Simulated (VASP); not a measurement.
Li2S:

```
S Li
1.0
     0.00000    2.84450    2.84450
     2.84450    0.00000    2.84450
     2.84450    2.84450    0.00000
S Li
1 2
Cartesian
  0.0000 0.0000 0.0000
  4.2668 4.2668 4.2668
  1.4223 1.4223 1.4223
```

- Program: VASP 6.6.1
- Task: single point
- Functional: PBE
- Potentials or basis: VASP PAW PBE potentials, release 64 (S, Li_sv)
- Cutoff: 520 eV
- k mesh: 8 × 8 × 8
- Occupations: fermi-dirac, width 0.05 eV
- Spin: no spin polarisation

On this cell: largest force zero by symmetry; band gap on the k mesh 3.39 eV, indirect (least direct gap 4.30 eV).

The same run follows on a disturbed copy (atoms moved at random, drawn with an rms of 0.05 Å):

```
S Li
1.0
     0.00000    2.84450    2.84450
     2.84450    0.00000    2.84450
     2.84450    2.84450    0.00000
S Li
1 2
Direct
  0.00031 0.99598 0.01572
  0.73735 0.74867 0.74925
  0.24848 0.25826 0.24479
```

Question: What does the disturbed cell give?

Answer: The energy moves by +5.0 meV/atom; largest force 0.285 eV/Å; band gap on the k mesh 3.33 eV, indirect (least direct gap 4.25 eV).

Forces in eV/Å, atoms in the order of the input:
```
S   -0.094 -0.269  0.012
Li   0.072  0.168  0.086
Li   0.022  0.101 -0.098
```

A k mesh can miss the band edges.

Run times: of two timed runs behind this (PBE single point; inputs of 3 atoms), the shorter needed 25 s of wall time and the longer 3.5 min, on one MPI rank of AMD EPYC 7R13 (Zen 3). Launch command: `mpirun -np 1 vasp_std > vasp.out`. The hosts were shared with other jobs.
